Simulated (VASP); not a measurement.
A run of VASP 6.6.1 is set up as follows.

The input INCAR:

```
SYSTEM = BaMn2As2
PREC     = Accurate       ! precision mode
ENCUT    = 520            ! plane-wave cutoff, eV
EDIFF    = 1E-7           ! SCF threshold, eV
ISMEAR   = 0              ! smearing method
SIGMA    = 0.02           ! smearing width, eV
LREAL    = .False.        ! projectors in reciprocal space
LASPH    = .True.         ! aspherical terms in the spheres
NELM     = 100            ! most SCF steps
ALGO     = Fast           ! electronic algorithm
ISIF     = 2              ! what is computed and relaxed
LWAVE    = .False.        ! write WAVECAR
LCHARG   = .False.        ! write CHGCAR
MAGMOM   = 0 0 0 0 0 0 0 0 0 0 0 4 0 0 4 ! initial moments
LORBIT   = 11             ! projections on sites
LSORBIT  = .True.         ! spin-orbit coupling
GGA_COMPAT= .False.      
LORBMOM  = .True.       
LMAXMIX  = 4              ! l up to which the mixer works
NBANDS   = 61             ! bands
KPAR     = 4
```

Contents of KPOINTS:

```
Automatic mesh
0
Gamma
  6 6 6
  0 0 0
```

POSCAR

```
BaMn2As2
1.0
   -2.1318397545      2.1318397545      6.6904855244
    2.1318397545     -2.1318397545      6.6904855244
    2.1318397545      2.1318397545     -6.6904855244
Ba As Mn
1 2 2
Direct
    0.0000000000      0.0000000000      0.0000000000
    0.3619232800      0.3619232800      0.0000000000
    0.6380767200      0.6380767200      0.0000000000
    0.2500000000      0.7500000000      0.5000000000
    0.7500000000      0.2500000000      0.5000000000
```

KPOINTS_OPT

```
path GXYSGZS1NPY1Z,XP
10
line-mode
reciprocal
 0.0000000000  0.0000000000  0.0000000000  G
-0.5000000000  0.5000000000  0.0000000000  X

-0.5000000000  0.5000000000  0.0000000000  X
-0.5000000000  0.5000000000 -0.0507649365  Y

-0.5000000000  0.5000000000 -0.0507649365  Y
-0.2753824682  0.2753824682 -0.2753824682  S

-0.2753824682  0.2753824682 -0.2753824682  S
 0.0000000000  0.0000000000  0.0000000000  G

 0.0000000000  0.0000000000  0.0000000000  G
 0.5000000000  0.5000000000 -0.5000000000  Z

 0.5000000000  0.5000000000 -0.5000000000  Z
 0.2753824682  0.7246175318 -0.7246175318  S1

 0.2753824682  0.7246175318 -0.7246175318  S1
 0.0000000000  0.5000000000 -0.5000000000  N

 0.0000000000  0.5000000000 -0.5000000000  N
-0.2500000000  0.7500000000 -0.2500000000  P

-0.2500000000  0.7500000000 -0.2500000000  P
 0.0507649365  0.9492350635 -0.5000000000  Y1

 0.0507649365  0.9492350635 -0.5000000000  Y1
 0.5000000000  0.5000000000 -0.5000000000  Z

-0.5000000000  0.5000000000  0.0000000000  X
-0.2500000000  0.7500000000 -0.2500000000  P
```

Potentials or basis: VASP PAW LDA potentials, release 64 (Ba_sv, As, Mn_pv).

Command:

```bash
$ cat potpaw_LDA.64/Ba_sv/POTCAR potpaw_LDA.64/As/POTCAR potpaw_LDA.64/Mn_pv/POTCAR > POTCAR
$ mpirun -np 4 vasp_ncl > vasp.out
```

Task: Estimate the net moment.

Result: 7.15 μB per cell.

Task: Predict the pressure.

Result: -10.3 GPa.

Forces in eV/Å, atoms in the order of the input:
```
Ba   0.000  0.000  0.000
As   0.000  0.000 -1.251
As   0.000  0.000  1.251
Mn   0.000  0.000  0.000
Mn   0.000  0.000  0.000
```

Caveat: only a ferromagnetic start was run, and an antiferromagnetic order may lie lower in energy; forces of over 1 eV/Å show positions far from the minimum, so gaps and moduli don't describe the material at rest.

The LDA band structure with spin-orbit coupling behind this (5 atoms in its input) took 20 min (wall time) on 4 MPI ranks of Intel Xeon 6975P-C (Granite Rapids). The host was shared with other jobs.
